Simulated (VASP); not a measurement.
A run of VASP 6.6.1:

INCAR

```
  PREC = Accurate
  ENCUT = 600
  EDIFF = 1E-6
  ISMEAR = 0
  SIGMA = 0.03
  LREAL = False
  LASPH = True
  NELM = 80
  ALGO = Normal
  ISIF = 3
  LWAVE = False
  LCHARG = False
  GGA = PE
  IVDW = 12
  IBRION = 2
  NSW = 90
  EDIFFG = -0.01
  LATTICE_CONSTRAINTS = .TRUE. .TRUE. .FALSE.
  KPAR = 8
```

KPOINTS

```
Automatic mesh
0
Gamma
  15 15 1
```

File POSCAR:

```
C
1.0
    2.4672912600      0.0000000000      0.0000000000
   -1.2336456300      2.1367369100      0.0000000000
    0.0000000000      0.0000000000     25.8030730000
C
6
Direct
    0.0000000000      0.0000000000      0.3487956600
    0.6666666700      0.3333333400      0.3487956600
    0.0000000000      0.0000000000      0.5000000000
    0.3333333300      0.6666666600      0.5000000000
    0.0000000000      0.0000000000      0.6512043400
    0.6666666700      0.3333333400      0.6512043400
```

Potentials or basis: VASP PAW PBE potentials, release 64 (C).

The run is started by

```console
$ cat potpaw_PBE.64/C/POTCAR > POTCAR
$ mpirun -np 8 vasp_std > vasp.out
```

Hardware: 8 MPI ranks on Intel(R) Xeon(R) Platinum 8259CL CPU @ 2.50GHz (Skylake/Cascade Lake), on a shared host.

Q: How long does it take, and how much memory?

A: It took 6.7 min on 8 MPI ranks on Intel(R) Xeon(R) Platinum 8259CL CPU @ 2.50GHz (Skylake/Cascade Lake), with other jobs on the host, peak memory 0.35 GiB a rank. Counts: scf iterations 203, k points 27, ion steps 26.
